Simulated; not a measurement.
Runs of the program on Al2Pt. The structure is cubic, space group Fm-3m (No. 225). Conventional cell: a = 5.910 Å, b = 5.910 Å, c = 5.910 Å, α = 90.00°, β = 90.00°, γ = 90.00°. Pt (site symmetry m-3m) has 8 Al at 2.56 Å as nearest neighbours. Around Al (site symmetry -43m) lie 4 Pt at 2.56 Å.

| task | level | cutoff (eV) | basis error allowed | pressure (GPa) | V0 of scaled cells (Å³/atom) | B0 (GPa) |
| --- | --- | --- | --- | --- | --- | --- |
| equation of state | r2SCAN | - | 0.002 eV/atom | - | 17.16 | (a) |
| band structure | r2SCAN | 236 | 0.002 eV/atom | -0.3 | - | - |
| single point | PBE | 257 | 0.001 eV/atom | 2.5 | - | - |
| equation of state | PBEsol | - | 0.002 eV/atom | - | 17.08 | 138 |
| band structure | PBEsol | 236 | 0.002 eV/atom | (b) | - | - |
| band structure | PBE | 236 | 0.002 eV/atom | 2.5 | - | - |
| band structure | LDA | 236 | 0.002 eV/atom | -3.9 | - | - |
| equation of state | LDA | - | 0.002 eV/atom | - | 16.71 | 145 |

Alike in all rows: potentials or basis all-electron LAPW, scalar-relativistic; no spin polarisation; cell as given; k mesh 8 × 8 × 8; smearing fermi-dirac 0.05 eV.

Estimate the missing entries.

(a) 141; (b) -0.9.

Not every run made on this cell is shown here.

Time and hardware: 8 timed runs behind this (inputs of 3 atoms) needed 8.6 to 64 s of wall time each (median 12 s), on 2 threads of Arm Neoverse V1 or Arm Neoverse V2. Among them: PBE single point, 8.6 s; r2SCAN equation of state, 64 s. The times give a sense of scale, and aren't a controlled comparison. The hosts were shared with other jobs. The program was a development build.
